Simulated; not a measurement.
How far is PAW off for YbTl$_{3}$?

```
Yb Tl
1.0
     4.61300    0.00000    0.00000
     0.00000    4.61300    0.00000
     0.00000    0.00000    4.61300
Yb Tl
1 3
Direct
  0.00000 0.00000 0.00000
  0.00000 0.50000 0.50000
  0.50000 0.00000 0.50000
  0.50000 0.50000 0.00000
```

Atoms are numbered in the order listed.

The geometry is COD entry 1527560, unchecked; take it as a test cell.

Where the f shell is localised, expect the real compound to differ from this run without U.

No spin–orbit coupling, which matters for the heavy atoms here.

All numbers are computed: DFT, PBE, PAW with the program's default frozen-core files, scalar-relativistic; DFT, PBE, all-electron PAW with datasets made for the crystal, scalar-relativistic; DFT, PBE, all-electron LAPW, scalar-relativistic.

For PAW: a Γ-centred 7×7×7 k mesh, Fermi–Dirac smearing of 0.08 eV, cutoff 420 eV, no spin polarisation. The crystal-made all-electron datasets (AE datasets) take a cutoff of 280 eV at this cell. LAPW targets a basis error of 1 meV/atom. The runs share mesh, smearing and spin set-up. Plane-wave (PAW) pressures include the program's estimate of the Pulay term.

Stress and pressure are positive in compression.

No spin–orbit coupling: at heavy atoms the gradients can be off by tens of per cent for that reason.

In a metal, gradients converge slowly with the k mesh: the values move by tens of per cent from one mesh to another, at times in sign, so only the comparison on one mesh counts.

Levels count from the Fermi level.

```
                             quantity     PAW  AE datasets    LAPW
                       pressure (GPa)    7.33         7.34    7.34
       highest filled level at M (eV)  -0.459       -0.460  -0.460
         lowest empty level at M (eV)   0.471        0.472   0.472
       highest filled level at X (eV)  -0.128       -0.128  -0.128
         lowest empty level at X (eV)   1.314        1.314   1.314
field gradient Vzz at Tl2 (10²¹ V/m²)   22.06        21.95       –
```

PAW's pressure differs from the LAPW value by about 0.01 GPa or less.

Time and hardware: 3 timed runs behind this (inputs of 4 atoms) needed 20 to 88 s of wall time each, on one thread (processor not recorded). The program was a development build.
